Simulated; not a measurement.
## KCaCl₃: a vibration from a frozen displacement

These are results of DFT PBEsol, scalar-relativistic, plane waves, PAW, not measurements. Settings: plane waves to 420 eV, k-mesh 4×4×4 (Γ-centred), Gaussian smearing 0.05 eV. No spin polarisation. Energies are free energies at this smearing, counted from the undisturbed cell; pressure is positive in compression.

Reference structure (relaxed at this level; it needn't be the usual structure):

```
K Ca Cl
1.0
     5.30577    0.00000    0.00000
     0.00000    5.30577    0.00000
     0.00000    0.00000    5.30577
K Ca Cl
1 1 3
Direct
  0.00000 0.00000 0.00000
  0.50000 0.50000 0.50000
  0.00000 0.50000 0.50000
  0.50000 0.00000 0.50000
  0.50000 0.50000 0.00000
```

Every Cl atom is moved by x along the Cartesian unit vector (0.707, 0.707, 0.000); the cell and all other atoms stay fixed. The cell's volume is 149.36 Å³; the moved atoms weigh 106.350 u together and the others 79.176 u. Some rows repeat others by symmetry and weren't run.

| x (Å) | ΔE (meV/cell) | total force on the moved atoms along the move (eV/Å) | pressure (GPa) |
| --- | --- | --- | --- |
| -0.3000 | 223.24 | 1.5713 | 0.9725 |
| -0.2625 | 168.66 | 1.3418 | 0.7426 |
| -0.2250 | 122.46 | 1.1246 | 0.5441 |
| -0.1875 | 84.17 | 0.9191 | 0.3766 |
| -0.1500 | 53.41 | 0.7231 | 0.2399 |
| -0.1125 | 29.84 | 0.5351 | 0.1339 |
| -0.0750 | 13.20 | 0.3533 | 0.0583 |
| -0.0375 | 3.29 | 0.1756 | 0.0129 |
| 0.0000 | 0.00 | 0.0000 | -0.0022 |
| 0.0375 | 3.29 | -0.1756 | 0.0129 |
| 0.0750 | 13.20 | -0.3533 | 0.0583 |
| 0.1125 | 29.84 | -0.5351 | 0.1339 |
| 0.1500 | 53.41 | -0.7231 | 0.2399 |
| 0.1875 | 84.17 | -0.9191 | 0.3766 |
| 0.2250 | 122.46 | -1.1246 | 0.5441 |
| 0.2625 | 168.66 | -1.3418 | 0.7426 |
| 0.3000 | 223.24 | -1.5713 | 0.9725 |

Question: What frequency belongs to this motion?

Answer: The force constant is k = −dF/dx = 4.684 eV/Å², from the parabola through x = -0.0375, 0 and 0.0375. In every cell the moved atoms swing against the rest, so the mass is μ = m₁m₂/(m₁ + m₂) = 45.387 u, and ν̃ = 521.5 cm⁻¹ × √(|k|/μ) = 168 cm⁻¹. The pattern needn't be a normal mode: ν̃² is then a weighted mean of the squared nonzero frequencies at the zone centre of this cell, taken without macroscopic field, so it lies between the lowest and the highest of them.

Question: How far does the harmonic law reach?

Answer: At x = -0.300 Å, kx²/2 = 210.77 meV against the computed 223.24 meV (+5.9 %): the well is still close to harmonic there.

Question: The pressure changes with x². What does that say about the frequency under compression?

Answer: With E = k(V)x²/2, k ∝ V^(−2γ) and x scaling with the cell as V^(1/3), P − P0 = −∂E/∂V = (2γ − 2/3) ΔE/V. At x = 0.0750 Å, V(P − P0) = 149.36 × 0.06043 / 160.2 eV = 56.33 meV and ΔE = 13.20 meV, so γ = 1/3 + V(P − P0)/(2ΔE) = 2.47. This is the Grüneisen parameter of the motion under uniform scaling of the cell: shrinking the cell evenly by 1 % in volume raises the frequency by about 2.47 %.

Many cubic perovskites lower their energy by tilts or polar distortions; a scan of this one displacement doesn't rule them out.

Cost: 9 runs of about 2 core-minutes in all, on Intel Xeon Processor @ 2.50GHz (Skylake/Cascade Lake) (shared hosts).